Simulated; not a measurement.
## CaBi2 and CaHg$_{2}$: one element swapped

```
CELL_PARAMETERS angstrom
4.69275 0.00000 0.00000
2.34638 -8.52679 0.00000
0.00000 0.00000 -4.60853
ATOMIC_POSITIONS crystal
Ca 0.09740 0.80520 0.75000
Ca 0.90260 0.19480 0.25000
Bi 0.43420 0.13160 0.75000
Bi 0.56580 0.86840 0.25000
Bi 0.74490 0.51020 0.75000
Bi 0.25510 0.48980 0.25000
```

All energies were calculated with an electronic-structure code (PBE; 420 eV; 8×8×7 Γ-centred mesh; methfessel-paxton occupations of width 0.205 eV). Spin: none. Single points at fixed atoms.

Now every Bi is replaced by Hg on the same fractional sites, and the cell goes from 30.73 to 25.88 Å³ an atom (a = 4.431 Å, b = 8.351 Å, c = 4.352 Å, α = 90.00°, β = 90.00°, γ = 74.61°; 8×8×8 Γ-centred mesh, fermi-dirac occupations of width 0.100 eV).

Q: What changes?

A: The runs give:

| quantity | CaBi2 | CaHg$_{2}$ |
| --- | --- | --- |
| pressure (GPa) | 1.0 | 2.5 |
| formation energy (eV/atom) | -0.545 | -0.391 |

Mean Bader charges in e: Bi -0.64 becomes Hg -0.66; Ca +1.29 → +1.32. Hg is about as electronegative as Bi (Pauling 2.00 against 2.02), and the charges barely move. Neither shows a clear gap on its mesh. At these unrelaxed cells the formation energy of CaBi2 is the lower, by 0.15 eV an atom.

Origins: CaBi2, a database entry at a slightly scaled volume; CaHg2, a known structure type with other elements put in, at an estimated volume. An invented cell need not be a known compound.

Caveats: atoms and cells are not relaxed; wide smearing; pressure is positive in compression; a dash marks a value that doesn't apply or isn't given.

Of two timed runs behind this (inputs of 6 atoms), the shorter needed 65 s of wall time and the longer 2.3 min, on one thread (processor not recorded). The program was a development build.
